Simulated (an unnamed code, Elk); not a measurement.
# Core levels against volume in ZnO

```
CELL_PARAMETERS angstrom
3.24940 0.00000 0.00000
-1.62470 2.81406 0.00000
0.00000 0.00000 5.20380
ATOMIC_POSITIONS crystal
Zn 0.33333 0.66667 0.00000
Zn 0.66667 0.33333 0.50000
O 0.33333 0.66667 0.38210
O 0.66667 0.33333 0.88210
```

Atoms are numbered in the order listed.

Conventional cell: a = 3.249 Å, b = 3.249 Å, c = 5.204 Å, α = 90.00°, β = 90.00°, γ = 120.00°. Around Zn (atom 1) lie 4 O at 1.97 to 1.99 Å. O (atom 3) has 4 Zn at 1.97 to 1.99 Å as nearest neighbours.

The cell is a measured one (Crystallography Open Database entry 9004178); the temperature and pressure of the measurement aren't taken into account, and nothing was relaxed.

Level of theory: DFT, PBE, all-electron APW+lo, Dirac cores, scalar-relativistic bands (Elk 11.2.3 with local patches).

The runs use a Γ-centred 10×10×6 k mesh, Fermi–Dirac smearing of 0.0136 eV, R·Kmax = 8 on the mean sphere radius, lmax = 10, no spin polarisation; the unnamed code's LAPW agrees with Elk's plain run of this crystal within 0.15 eV in the gap (where the two part, Elk's levels and gaps are left out).

The cell is scaled evenly. Fractional coordinates are held (clamped ions).

Sphere radii are held at Zn 1.95, O 1.46 bohr; cores are solved by the Dirac equation on point nuclei.

Only quantities that a quadratic follows smoothly over the whole series are listed; rougher ones are left out.

| ln(V/Vcell) | Zn 3s below the valence top (eV) | O 1s below the valence top (eV) |
| --- | --- | --- |
| -0.0619 | 123.521 | 505.045 |
| -0.0408 | 123.484 | 505.000 |
| -0.0101 | 123.435 | 504.936 |
| 0.0000 | 123.422 | 504.916 |
| 0.0100 | 123.409 | 504.898 |
| 0.0198 | 123.398 | 504.879 |
| 0.0392 | 123.377 | 504.844 |
| 0.0583 | 123.359 | 504.810 |

(1) Fit the series: how does the valence top move against each core level?

(2) One run, at ln(V/Vcell) = -0.0202, is withheld. Predict its row.

## Answers

(1) Least-squares fits y = p0 + p1 x + p2 x² to the rows give Zn 3s below the valence top (eV): p1 = -1.33, p2 = 4.4; O 1s below the valence top (eV): p1 = -1.95, p2 = 2.1. Were the core levels fixed on an absolute scale, p1 would be the deformation potential of the valence top; they shift too, and differently on each atom.

(2) The fits give 123.451, 504.957; the run gave 123.452, 504.958.

Wall times with 4 atoms in the input: unnamed code, 92 s, on one thread of Arm Neoverse N1 or Intel Xeon 6975P-C (Granite Rapids), where recorded. Some hosts were shared with other jobs. The unnamed code was a development build.
